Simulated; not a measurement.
# TaC: stress in a strained cell

Aim: deform TaC (equal xy, yz and zx engineering shear strains of -3 %) and compute stress, forces and field gradients with LAPW, PAW and all-electron datasets made for the crystal.

Computed with an electronic-structure code (DFT PBE, scalar-relativistic, unless a step's input says otherwise).

**1. The starting structure**

It takes space group Fm-3m (No. 225, cubic). The conventional cell has a = 4.454 Å, b = 4.454 Å, c = 4.454 Å, α = 90.00°, β = 90.00°, γ = 90.00°. Around Ta (site symmetry m-3m) lie 6 C at 2.23 Å. C (site symmetry m-3m) has 6 Ta at 2.23 Å as nearest neighbours.

Structure file:

```
CELL_PARAMETERS angstrom
0.00000 2.22700 2.22700
2.22700 0.00000 2.22700
2.22700 2.22700 0.00000
ATOMIC_POSITIONS crystal
Ta 0.00000 0.00000 0.00000
C 0.50000 0.50000 0.50000
```

Atoms are numbered in the order of the input: Ta1, C2.

**2. The deformed structure**

Space group Fm-3m before, R-3m after.

**3. All-electron LAPW**

input.yaml reads:

```yaml
crystal:
  lattice:
    - [-0.06681, 2.193595, 2.193595]
    - [2.193595, -0.06681, 2.193595]
    - [2.193595, 2.193595, -0.06681]
  atoms:
    - { symbol: Ta, position: [0.0, 0.0, 0.0] }
    - { symbol: C, position: [0.5, 0.5, 0.5] }
kpoints:
  mp_grid: { grid: [13, 13, 13] }
  band_path:
    path:
      - [0.0, 0.0, 0.0]
      - [0.5, 0.5, 0.5]
      - [0.2579113083, 0.5, 0.7420886917]
      - [-0.2579113083, 0.2579113083, 0.5]
      - [0.0, 0.0, 0.5]
      - [0.0, 0.0, 0.0]
      - [-0.3789556542, 0.0, 0.3789556542]
      - [0.0, 0.3789556542, 0.6210443458]
      - [0.0, 0.5, 0.5]
    npoints: 5
scf:
  occupations: { method: fermi_dirac, width: 0.08 }
hamiltonian:
  xc: pbe
  pseudopotentials: { kind: all_electron, lapw: { basis_error: 0.00025 } }
output:
  forces: true
  stress: true
  eigenvalues: true
```

The run is started by

```
$ dft run input.yaml --threads 1 --pin off --max-ram 3072MiB --backend cpu --events-out ev --progress --plain --runs-dir out
```

What it wrote (excerpt; [...] marks lines left out):

```text
LAPW: plane waves up to 10.041 Å⁻¹, error target 2.5e-4 eV per atom; small_component_spin mean_spin; C in spheres of 0.920 Å, 6 of its electrons in bands, Dirac shells []; Ta in spheres of 1.308 Å, 43 of its electrons in bands, Dirac shells []
[...]
Pseudopotentials: kind: all_electron
Pseudopotential: Ta, LAPW, valence charge 43, Koelling and Harmon's equation, gaussian nucleus
Pseudopotential: C, LAPW, valence charge 6, Koelling and Harmon's equation, gaussian nucleus
Functional definition: PBE
[...]
Crystal: 2 atoms, lattice volume = 22.075 Å³
Basis set: ecut = 384.10094030590574 eV, 367 PW (Γ), exchange–correlation at level 2
Bands: 30, of which v1, the nominal top of the filled ones, is band 25 counted from 1 (24 counted from 0)
Symmetry: 12 space group operations
Space group: R-3m (ITA 166), of the structure as read, at distance tolerance 2.8e-5 Å
k-points: 231 of 2197
[...]
SCF iter   1: F=—  HF=-425609.183459 eV  |F-HF|=—  |Δ(HF+E_count)|=         —  Δρ=1.39e-1  dr2=5.54e0  ethr=1.13e-2  ⟨swp⟩=2.0  Hψ=41911  notcnv=0
[...]
the basis was enlarged: its passes take 1.7 MiB over the memory plan, 1 of 1 planned eigensolver slots
[...]
SCF iter  10: F=-425607.125685 eV  HF=-425607.125685 eV  |F-HF|=9.78e-9  |Δ(HF+E_count)|=   6.37e-8  Δρ=9.53e-6  dr2=1.86e-8  ethr=8.95e-10  ⟨swp⟩=2.5  Hψ=20791  notcnv=0
[...]
NSCF: frozen V_eff on 41 k-points
SCF converged after 10 iterations
Free energy (F): -425607.125685 eV
[...]
E sigma→0 (E₀):  -425607.120188 eV
Entropy (-TS):   -0.010994 eV (-5.497 meV/atom)
Fermi energy:    25.161615 eV
[...]
--- Forces (eV/Å), atoms counted from 1 ---
  atom   1  Ta     0.00000000     0.00000000     0.00000000
  atom   2  C     -0.00000000    -0.00000000     0.00000000
[...]
--- Stress (GPa, compression-positive) ---
        5.132631       5.511257       5.511257
        5.511257       5.132631       5.511257
        5.511257       5.511257       5.132631
  P = ⅓ Tr σ = 5.1326 GPa (51.326 kbar)
--- Band table (eV; the first three rows and the last of 231) ---
[...]
```

It took 75 s on 1 thread of Intel Xeon Platinum 8375C at 2.90GHz (Ice Lake), shared host; peak memory 0.93 GiB.

Read from it: pressure 5.13 GPa; no gap.

**4. PAW with frozen cores**

input.yaml reads:

```yaml
crystal:
  lattice:
    - [-0.06681, 2.193595, 2.193595]
    - [2.193595, -0.06681, 2.193595]
    - [2.193595, 2.193595, -0.06681]
  atoms:
    - { symbol: Ta, position: [0.0, 0.0, 0.0] }
    - { symbol: C, position: [0.5, 0.5, 0.5] }
kpoints:
  mp_grid: { grid: [13, 13, 13] }
scf:
  occupations: { method: fermi_dirac, width: 0.08 }
hamiltonian:
  xc: pbe
  pseudopotentials: { kind: paw }
output:
  forces: true
  stress: true
  eigenvalues: true
  efg: { contact_densities: true }
```

The run is started by

```
$ dft run input.yaml --threads 1 --pin off --max-ram 3072MiB --backend cpu --events-out ev --progress --plain --runs-dir out
```

What it wrote (excerpt; [...] marks lines left out):

```text
Ta: output.efg is read without spin–orbit coupling, which moves field gradients at and beside such atoms by some per cent and up to a factor of two; PAW files take it under magnetization.noncollinear and magnetization.spin_orbit
[...]
Pseudopotentials: kind: paw
Pseudopotential: Ta, paw, valence charge 13, recommended cutoff 420 eV (normal)
Pseudopotential: C, paw, valence charge 4, recommended cutoff 420 eV (normal)
Functional definition: PBE
[...]
Crystal: 2 atoms, lattice volume = 22.075 Å³
Basis set: ecut = 420 eV, 435 PW (Γ), exchange–correlation on 48×48×48 points (8 copies of the dense FFT grid, shifted against one another)
Bands: 13, of which v1, the nominal top of the filled ones, is band 9 counted from 1 (8 counted from 0)
Symmetry: 12 space group operations
Space group: R-3m (ITA 166), of the structure as read, at distance tolerance 2.8e-5 Å
k-points: 231 of 2197
[...]
--- Forces (eV/Å), atoms counted from 1 ---
  atom   1  Ta     0.00000000     0.00000000    -0.00000000
  atom   2  C     -0.00000000     0.00000000    -0.00000000
[...]
--- Stress (GPa, compression-positive) ---
        5.196572       5.514863       5.514863
        5.514863       5.196572       5.514863
        5.514863       5.514863       5.196572
  P = ⅓ Tr σ = 5.1966 GPa (51.966 kbar)
--- PAW observables at the nuclei: V_zz in 10²¹ V/m², potentials from the cell's mean, atoms counted from 1 ---
  atom   1  Ta V_zz =    -1.131125   η = 0.0000   by run symmetry: allowed
            electrostatic potential = -14500.452014 V   contact ρ = 8154446.790694 e/Å³
  atom   2  C  V_zz =    -0.166837   η = 0.0000   by run symmetry: allowed
            electrostatic potential = -430.904272 V   contact ρ = 868.461908 e/Å³
--- Band table (eV; the first three rows and the last of 231) ---
  k-point 0: bands = ["-48.6896", "-14.9767", "-14.9767", "-14.9196", "5.2474", "18.4767", "18.4767", "19.1681", "19.4604", "19.4604", "19.7919", "20.7560", "20.7560"]
[...]
```

Run time: 4.8 s. Hardware: 1 thread of Intel Xeon Platinum 8375C at 2.90GHz (Ice Lake), shared host; peak memory 0.46 GiB.

This run gives: pressure 5.20 GPa; no gap; Vzz Ta1 -1.13 (η = 0.00), C2 -0.17 (η = 0.00) (10²¹ V/m²).

**5. All-electron PAW on datasets made for the crystal**

input.yaml: that of step 4 with these lines changed.

```diff
@@ -14,3 +14,3 @@
   xc: pbe
-  pseudopotentials: { kind: paw }
+  pseudopotentials: { kind: all_electron, datasets: crystal }
 output:
```

The run is started by

```
$ dft run input.yaml --threads 1 --pin off --max-ram 3072MiB --backend cpu --events-out ev --progress --plain --runs-dir out
```

What it wrote (excerpt; [...] marks lines left out):

```text
[...]
band count auto-derived: 22 (N_el = 31.0; filled up to band 16; 20 by the electrons, moments and atoms)
Ta: output.efg is read without spin–orbit coupling, which moves field gradients at and beside such atoms by some per cent and up to a factor of two; PAW files take it under magnetization.noncollinear and magnetization.spin_orbit
[...]
Pseudopotentials: kind: all_electron
Pseudopotential: Ta, paw, valence charge 27, recommended cutoff 460 eV (normal), Koelling and Harmon's equation, gaussian nucleus
Pseudopotential: C, paw, valence charge 4, recommended cutoff 460 eV (normal), Koelling and Harmon's equation, gaussian nucleus
Functional definition: PBE
[...]
Crystal: 2 atoms, lattice volume = 22.075 Å³
Basis set: ecut = 460 eV, 513 PW (Γ), exchange–correlation on 48×48×48 points (8 copies of the dense FFT grid, shifted against one another)
[...]
  atom   2  C      0.00000000    -0.00000000     0.00000000
[...]
--- Stress (GPa, compression-positive) ---
        5.132159       5.511242       5.511242
        5.511242       5.132159       5.511242
        5.511242       5.511242       5.132159
  P = ⅓ Tr σ = 5.1322 GPa (51.322 kbar)
--- PAW observables at the nuclei: V_zz in 10²¹ V/m², potentials from the cell's mean, atoms counted from 1 ---
  atom   1  Ta V_zz =    -1.095842   η = 0.0000   by run symmetry: allowed
            electrostatic potential = -14500.280197 V   contact ρ = 8150586.427307 e/Å³
  atom   2  C  V_zz =    -0.155657   η = 0.0000   by run symmetry: allowed
            electrostatic potential = -430.914178 V   contact ρ = 868.611448 e/Å³
--- Band table (eV; the first three rows and the last of 231) ---
  k-point 0: bands = ["-43.5861", "-9.8730", "-9.8730", "-9.8165", "4.6275", "4.6299", "4.6299", "4.6346", "4.6762", "4.6789", "4.6789", "10.3610", "23.5912", "23.5912", "24.2821", "24.5825", "24.5825", "24.9121", "25.8669", "25.8669", "31.7698"]
[...]
```

Wall time 32 s (1 thread of Intel Xeon Platinum 8375C at 2.90GHz (Ice Lake), shared host); peak memory 0.85 GiB.

Result: pressure 5.13 GPa; no gap; Vzz Ta1 -1.10 (η = 0.00), C2 -0.16 (η = 0.00) (10²¹ V/m²).

**6. Side by side**

Stress (GPa, compression positive):

```
          method    xx    yy    zz    yz    xz    xy
            LAPW  5.13  5.13  5.13  5.51  5.51  5.51
             PAW  5.20  5.20  5.20  5.51  5.51  5.51
crystal datasets  5.13  5.13  5.13  5.51  5.51  5.51
```

| method | pressure (GPa) | Vzz Ta1 (10²¹ V/m²) | Vzz C2 (10²¹ V/m²) | SCF cycles, all passes |
| --- | --- | --- | --- | --- |
| LAPW | 5.13 | – | – | 10 |
| PAW | 5.20 | -1.13 | -0.17 | 6 |
| crystal datasets | 5.13 | -1.10 | -0.16 | 10 |

**7. What came out**

| quantity | value |
| --- | --- |
| pressure | LAPW 5.13, PAW 5.20, crystal datasets 5.13 GPa |
| largest shear or deviatoric stress (LAPW) | 5.51 GPa |

**Reading.** The largest part of the stress beyond the pressure is 5.51 GPa in size; the atoms are carried along and not relaxed. No run of the undeformed cell stands beside it, so the pressure holds what the given cell had before the change. PAW: stress within 0.06 GPa of LAPW. Crystal datasets: stress within 0.01 GPa of LAPW. Spin-orbit coupling is left out, though the cell holds Ta; in elements this heavy it can shift bands and gaps by tenths of an eV.
